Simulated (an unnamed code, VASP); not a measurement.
# MgAu in two plane-wave programs, part 2 of 2

Aim: how closely do two programs agree when they are given the same cell, functional and k mesh? The cell is taken from a series of runs on this material, whose earlier steps may have relaxed, scaled, displaced or heated it; both programs get it as it stands.

VASP 6.6.1 and the unnamed code.

So far: Starting point; the unnamed code: relaxation of cell and atoms, LDA, spin-orbit coupling.

## 3. VASP: relaxation of cell and atoms, LDA, spin-orbit coupling

Level of this step: VASP Kohn-Sham DFT of a periodic cell, LDA, spin-orbit coupling, VASP PAW LDA potentials, recommended; plane waves and PAW (Mg, Au) (VASP).

The same cell, functional (in two slightly different forms), mesh and smearing now go to VASP, with its own data sets.

Lines of VASP's logs that name or quote its potential files are left out.

The input, INCAR:

```
  PREC = Accurate
  ENCUT = 600
  EDIFF = 1E-7
  ISMEAR = 0
  SIGMA = 0.1
  LREAL = F
  LASPH = T
  NELM = 150
  ALGO = Normal
  ISIF = 3
  LWAVE = F
  LCHARG = F
  MAGMOM = 0 0 0 0 0 0
  LORBIT = 11
  LSORBIT = T
  GGA_COMPAT = F
  LORBMOM = T
  LMAXMIX = 4
  GGA = CA
  IBRION = 2
  NSW = 80
  EDIFFG = -0.005
```

The input, POSCAR:

```
MgAu
1.0
    3.2590000000      0.0000000000      0.0000000000
    0.0000000000      3.2590000000      0.0000000000
    0.0000000000      0.0000000000      3.2590000000
Mg Au
1 1
Direct
    0.5000000000      0.5000000000      0.5000000000
    0.0000000000      0.0000000000      0.0000000000
```

The input, KPOINTS:

```
Automatic mesh
0
Gamma
  12 12 12
```

The projector-augmented-wave data sets are Mg and Au (LDA family, release 64).

Started as:

```bash
mpirun -np 1 vasp_ncl > vasp.out
```

Numbers of over 12 decimals in the logs are rounded to 6 here.

The log of the run:

```text
[banner, memory and clock lines left out]
POSCAR found type information on POSCAR MgAu
 POSCAR found :  2 types and       2 ions
 LDA part: xc-table for (Slater(with rela. corr.)+CA(PZ))
 , standard interpolation
 POSCAR, INCAR and KPOINTS ok, starting setup
 FFT: planning ... GRIDC
 FFT: planning ... GRID_SOFT
 FFT: planning ... GRID
 WAVECAR not read
 entering main loop
N       E                     dE             d eps       ncg     rms          rms(c)
DAV:   1     0.668975733038E+02    0.66898E+02   -0.65415E+03  3360   0.130E+03
DAV:   2    -0.654727603440E+01   -0.73445E+02   -0.69349E+02  3688   0.246E+02
DAV:   3    -0.852039610738E+01   -0.19731E+01   -0.19516E+01  4104   0.377E+01
DAV:   4    -0.853089223738E+01   -0.10496E-01   -0.10490E-01  3708   0.297E+00
DAV:   5    -0.853098808030E+01   -0.95843E-04   -0.95843E-04  3804   0.310E-01    0.653E+00
DAV:   6    -0.793718708350E+01    0.59380E+00   -0.24707E+00  3592   0.177E+01    0.377E+00
DAV:   7    -0.790945228386E+01    0.27735E-01   -0.41841E-02  3572   0.228E+00    0.214E+00
DAV:   8    -0.789600076030E+01    0.13452E-01   -0.42510E-03  3656   0.484E-01    0.119E+00
DAV:   9    -0.789363393563E+01    0.23668E-02   -0.12320E-03  3712   0.293E-01    0.836E-02
DAV:  10    -0.789361822655E+01    0.15709E-04   -0.45258E-05  3844   0.713E-02    0.320E-02
DAV:  11    -0.789361411944E+01    0.41071E-05   -0.90496E-06  3612   0.363E-02    0.577E-03
DAV:  12    -0.789361407978E+01    0.39659E-07   -0.95262E-08  3072   0.333E-03
   1 F= -.78936141E+01 E0= -.78917274E+01  d E =-.789361E+01  mag=     0.0000     0.0000    -0.0000
       N       E                     dE             d eps       ncg     rms          rms(c)
DAV:   1    -0.872820255452E+01   -0.83459E+00   -0.11879E+01  3500   0.414E+01    0.555E+00
DAV:   2    -0.792066046708E+01    0.80754E+00   -0.33076E+00  3476   0.212E+01    0.268E+00
DAV:   3    -0.791364336402E+01    0.70171E-02   -0.45645E-02  3512   0.227E+00    0.143E+00
DAV:   4    -0.791147723280E+01    0.21661E-02   -0.15479E-03  3620   0.255E-01    0.526E-01
DAV:   5    -0.791014968043E+01    0.13276E-02   -0.44308E-03  3536   0.394E-01    0.697E-02
DAV:   6    -0.791019999177E+01   -0.50311E-04   -0.15409E-04  3676   0.130E-01    0.428E-02
DAV:   7    -0.791020707117E+01   -0.70794E-05   -0.24073E-05  3620   0.543E-02    0.885E-03
DAV:   8    -0.791020698450E+01    0.86664E-07   -0.49881E-07  3636   0.707E-03
   2 F= -.79102070E+01 E0= -.79087819E+01  d E =-.165929E-01  mag=    -0.0000     0.0000     0.0000
       N       E                     dE             d eps       ncg     rms          rms(c)
DAV:   1    -0.799922225029E+01   -0.89015E-01   -0.12645E+00  3484   0.137E+01    0.193E+00
DAV:   2    -0.791694807116E+01    0.82274E-01   -0.29655E-01  3436   0.650E+00    0.938E-01
DAV:   3    -0.791626332354E+01    0.68475E-03   -0.46125E-03  3556   0.626E-01    0.564E-01
DAV:   4    -0.791602901117E+01    0.23431E-03   -0.14797E-04  3576   0.787E-02    0.305E-01
DAV:   5    -0.791588443700E+01    0.14457E-03   -0.41419E-04  3536   0.120E-01    0.150E-02
DAV:   6    -0.791588623748E+01   -0.18005E-05   -0.32459E-05  3608   0.609E-02    0.110E-02
DAV:   7    -0.791588438007E+01    0.18574E-05   -0.64009E-06  3644   0.311E-02    0.200E-03
DAV:   8    -0.791588440130E+01   -0.21230E-07   -0.10651E-07  2864   0.321E-03
   3 F= -.79158844E+01 E0= -.79142973E+01  d E =-.222703E-01  mag=    -0.0000     0.0000     0.0000
[... lines that VASP prints between these steps are left out, but for these:]
 reached required accuracy - stopping structural energy minimisation
```

Parts of OUTCAR (step 3):

```text
 ion  position               nearest neighbor table
   1  0.500  0.500  0.500-   2 2.82   2 2.82   2 2.82   2 2.82   2 2.82   2 2.82   2 2.82   2 2.82

   2  0.000  0.000  0.000-   1 2.82   1 2.82   1 2.82   1 2.82   1 2.82   1 2.82   1 2.82   1 2.82

The overall configuration has the point symmetry O_h .

----------------------------------------------------------------------------------------

  volume of cell :      34.6141

  direct lattice vectors                    reciprocal lattice vectors
     3.259000000  0.000000000  0.000000000     0.306842590  0.000000000  0.000000000
     0.000000000  3.259000000  0.000000000     0.000000000  0.306842590  0.000000000
     0.000000000  0.000000000  3.259000000     0.000000000  0.000000000  0.306842590

 Following reciprocal coordinates:
            Coordinates               Weight
  0.000000  0.000000  0.000000      1.000000
  0.083333  0.000000  0.000000      6.000000
  0.166667  0.000000  0.000000      6.000000
  0.250000  0.000000  0.000000      6.000000
  0.333333  0.000000  0.000000      6.000000
  0.416667  0.000000  0.000000      6.000000
  0.500000  0.000000  0.000000      3.000000
  0.083333  0.083333  0.000000     12.000000
  0.166667  0.083333  0.000000     24.000000
  0.250000  0.083333  0.000000     24.000000
  0.333333  0.083333  0.000000     24.000000
  0.416667  0.083333  0.000000     24.000000
  0.500000  0.083333  0.000000     12.000000
  0.166667  0.166667  0.000000     12.000000
  0.250000  0.166667  0.000000     24.000000
  0.333333  0.166667  0.000000     24.000000
[...]
9       2.9695      1.00000
     10       2.9695      1.00000
     11       3.1218      1.00000
     12       3.1218      1.00000
     13       7.4892      0.00000
     14       7.4892      0.00000
     15      10.1154      0.00000
     16      10.1154      0.00000
     17      14.6522      0.00000
     18      14.6522      0.00000
     19      16.1837      0.00000
     20      16.1837      0.00000

 k-point    21 :       0.4167    0.2500    0.0000
  band No.  band energies     occupation
      1       0.4282      1.00000
      2       0.4282      1.00000
      3       0.8869      1.00000
      4       0.8869      1.00000
      5       1.7187      1.00000
      6       1.7187      1.00000
      7       2.4206      1.00000
      8       2.4206      1.00000
      9       3.0609      1.00000
     10       3.0609      1.00000
     11       3.5864      1.00000
     12       3.5864      1.00000
     13       5.9774      1.00000
     14       5.9774      1.00000
     15      10.8001      0.00000
     16      10.8001      0.00000
     17      13.7803      0.00000
     18      13.7803      0.00000
     19      17.0570      0.00000
     20      17.0570      0.00000

 k-point    22 :       0.5000    0.2500    0.0000
  band No.  band energies     occupation
      1       0.5851      1.00000
      2       0.5851      1.00000
      3       0.8219      1.00000
      4       0.8219      1.00000
      5       1.7697      1.00000
      6       1.7697      1.00000
      7       2.4001      1.00000
      8       2.4001      1.00000
      9       3.0659      1.00000
     10       3.0659      1.00000
     11       4.4102      1.00000
     12       4.4102      1.00000
     13       4.8415      1.00000
     14       4.8415      1.00000
     15      11.1868      0.00000
     16      11.1868      0.00000
     17      13.3168      0.00000
     18      13.3168      0.00000
     19      17.4950      0.00000
     20      17.4950      0.00000

 k-point    23 :       0.3333    0.3333    0.0000
  band No.  band energies     occupation
      1       0.3718      1.00000
      2       0.3718      1.00000
      3       0.8631      1.00000
      4       0.8631      1.00000
      5       1.9120      1.00000
      6       1.9120      1.00000
      7       2.5025      1.00000
      8       2.5025      1.00000
      9       3.0798      1.00000
     10       3.0798      1.00000
     11       3.1753      1.00000
     12       3.1753      1.00000
     13       7.5117      0.00000
     14       7.5117      0.00000
     15       8.9878      0.00000
     16       8.9878      0.00000
     17      13.7087      0.00000
     18      13.7087      0.00000
     19      17.0840      0.00000
     20      17.0840      0.00000

 [... further k-points ...]

------------------------ aborting loop because EDIFF is reached ----------------------------------------

  FORCE on cell =-STRESS in cart. coord.  units (eV):
  Direction    XX          YY          ZZ          XY          YZ          ZX
  --------------------------------------------------------------------------------------
  augment    65.52335    65.52335    65.52335    -0.00000    -0.00000     0.00000
  -------------------------------------------------------------------------------------
  Total        0.0001458      0.0001458      0.0001458      0.0000000     -0.0000000      0.0000000
  in kB        0.0070686      0.0070686      0.0070686      0.0000000     -0.0000000      0.0000000
  external PRESSURE =       0.0070686 kB  Pullay stress =       0.0000000 kB

 VOLUME and BASIS-vectors are now :
 -----------------------------------------------------------------------------
  energy-cutoff  :      600.00
  volume of cell :       33.05
      direct lattice vectors                 reciprocal lattice vectors
     3.209145013 -0.000000000  0.000000000     0.311609477 -0.000000000  0.000000000
     0.000000000  3.209145013  0.000000000     0.000000000  0.311609477  0.000000000
    -0.000000000  0.000000000  3.209145013    -0.000000000 -0.000000000  0.311609477

 POSITION                                       TOTAL-FORCE (eV/Angst)
 -----------------------------------------------------------------------------------
      1.60457      1.60457      1.60457        -0.000000      0.000000      0.000000
      0.00000      0.00000      0.00000         0.000000      0.000000      0.000000
 -----------------------------------------------------------------------------------
    total drift:                               -0.000000     -0.000000     -0.000000

  FREE ENERGIE OF THE ION-ELECTRON SYSTEM (eV)
  ---------------------------------------------------
  free  energy   TOTEN  =        -7.9158844013 eV

  energy  without entropy=       -7.9127102793  energy(sigma->0) =       -7.91429734

 reached required accuracy - stopping structural energy minimisation

 orbital moment (x)

 # of ion     p       d       tot
 ----------------------------------------
  1         0.000   0.000   0.000
  2         0.000  -0.000  -0.000
 ----------------------------------------
            0.000  -0.000  -0.000

 orbital moment (y)

 # of ion     p       d       tot
 ----------------------------------------
  1        -0.000   0.000   0.000
  2         0.000   0.000   0.000
 ----------------------------------------
           -0.000   0.000   0.000

 orbital moment (z)

 # of ion     p       d       tot
 ----------------------------------------
  1         0.000  -0.000   0.000
  2         0.000   0.000   0.000
 ----------------------------------------
            0.000   0.000   0.000

 Spin-Orbit-Coupling matrix elements

 Ion:    1  E_soc:     -0.0000362
 l=   1
     0.0000000    -0.0000059    -0.0000059
    -0.0000059     0.0000000    -0.0000059
    -0.0000059    -0.0000059     0.0000000
 l=   2
     0.0000000    -0.0000000     0.0000000    -0.0000000    -0.0000001
    -0.0000000     0.0000000    -0.0000001    -0.0000000    -0.0000000
     0.0000000    -0.0000001     0.0000000    -0.0000001     0.0000000
    -0.0000000    -0.0000000    -0.0000001     0.0000000    -0.0000000
    -0.0000001    -0.0000000     0.0000000    -0.0000000     0.0000000
 l=   3
     0.0000000     0.0000000     0.0000000     0.0000000     0.0000000     0.0000000     0.0000000
     0.0000000     0.0000000     0.0000000     0.0000000     0.0000000     0.0000000     0.0000000
     0.0000000     0.0000000     0.0000000     0.0000000     0.0000000     0.0000000     0.0000000
     0.0000000     0.0000000     0.0000000     0.0000000     0.0000000     0.0000000     0.0000000
     0.0000000     0.0000000     0.0000000     0.0000000     0.0000000     0.0000000     0.0000000
     0.0000000     0.0000000     0.0000000     0.0000000     0.0000000     0.0000000     0.0000000
     0.0000000     0.0000000     0.0000000     0.0000000     0.0000000     0.0000000     0.0000000

 Ion:    2  E_soc:     -0.6019804
 l=   1
     0.0000000    -0.0350092    -0.0350092
    -0.0350092     0.0000000    -0.0350092
    -0.0350092    -0.0350092     0.0000000
 l=   2
     0.0000000    -0.0124543     0.0000000    -0.0124543    -0.0528665
    -0.0124543     0.0000000    -0.0396499    -0.0124543    -0.0132166
     0.0000000    -0.0396499     0.0000000    -0.0396499     0.0000000
    -0.0124543    -0.0124543    -0.0396499     0.0000000    -0.0132166
    -0.0528665    -0.0132166     0.0000000    -0.0132166     0.0000000
 l=   3
     0.0000000     0.0000000     0.0000000     0.0000000     0.0000000     0.0000000     0.0000000
     0.0000000     0.0000000     0.0000000     0.0000000     0.0000000     0.0000000     0.0000000
     0.0000000     0.0000000     0.0000000     0.0000000     0.0000000     0.0000000     0.0000000
     0.0000000     0.0000000     0.0000000     0.0000000     0.0000000     0.0000000     0.0000000
     0.0000000     0.0000000     0.0000000     0.0000000     0.0000000     0.0000000     0.0000000
     0.0000000     0.0000000     0.0000000     0.0000000     0.0000000     0.0000000     0.0000000
     0.0000000     0.0000000     0.0000000     0.0000000     0.0000000     0.0000000     0.0000000

 total charge
# of ion       s       p       d       tot
------------------------------------------
    1        0.187   0.172   0.036   0.395
    2        0.712   0.396   8.675   9.783
--------------------------------------------------
tot          0.899   0.567   8.711  10.178

 magnetization (x)
# of ion       s       p       d       tot
------------------------------------------
    1        0.000   0.000   0.000   0.000
    2        0.000   0.000   0.000   0.000
--------------------------------------------------
tot          0.000   0.000   0.000   0.000

 magnetization (y)
# of ion       s       p       d       tot
------------------------------------------
    1        0.000   0.000   0.000   0.000
    2        0.000   0.000  -0.000  -0.000
--------------------------------------------------
tot          0.000   0.000   0.000   0.000

 magnetization (z)
# of ion       s       p       d       tot
------------------------------------------
    1        0.000   0.000   0.000   0.000
    2       -0.000  -0.000  -0.000  -0.000
--------------------------------------------------
tot         -0.000  -0.000   0.000   0.000

[... 1 further part left out ...]
```

CONTCAR:

```
MgAu
   1.00000000000000
     3.2091450126399441   -0.0000000000000000    0.0000000000000000
     0.0000000000000000    3.2091450126399441    0.0000000000000000
    -0.0000000000000000    0.0000000000000000    3.2091450126399441
  Mg              Au
     1     1
Direct
     0.5000000000000000    0.5000000000000000    0.5000000000000000
     0.0000000000000000    0.0000000000000000    0.0000000000000000
```

## 4. Comparison

Known differences besides the potentials themselves: spin-orbit coupling enters by fully relativistic files in the unnamed code and inside the spheres in VASP; the two LDA forms differ slightly; the data sets hold 29 valence electrons in the unnamed code (on its fully relativistic PAW (standard-fr) files) and 13 in VASP; the cutoff is 420 eV in the unnamed code and 600 eV in VASP; VASP's log shows a relativistic correction to its local exchange, the unnamed code's none; the unnamed code adds a Pulay correction to the stress that steers its cell, VASP none. Total energies have different zeros and are not compared.

Compared:

| quantity | unnamed code | VASP | difference |
| --- | --- | --- | --- |
| volume (Å³) | 33.09 | 33.05 | +0.13 % |
| edge a after relaxation, in the typed setting (Å) | 3.211 | 3.209 | +0.04 % |

## 5. Results

```yaml
difference_in_volume_relaxation_of_cell_and_atoms_lda_spin_orbit_coupling: 0.13 %
```

The difference in volume is 0.13 % (relaxation of cell and atoms, LDA, spin-orbit coupling), within the 1.2 % picked in this series as the mark of a large difference, as far as the stopping tolerances let one tell. The data sets hold unlike numbers of valence electrons (29 in the unnamed code and 13 in VASP), so part of the differences may come from the potentials. Such differences can come from data sets, numerical settings and the points named under the comparisons, not from the functional's error against experiment.

[Lines on the potential files, build, host, timing and source positions are cut from VASP's logs without a mark.]

[Logs are printed without paths, hosts, clocks, repeated set-up lines and the standing remarks that a program may print on its own settings, such as how far it seeks lower states.]

[Hosts, paths, dates, database ids (printed as entryN), source tags and the programs' standing remarks are cut or masked in the printed files.]

[VASP runs that did not converge can be left out without a line of their own.]
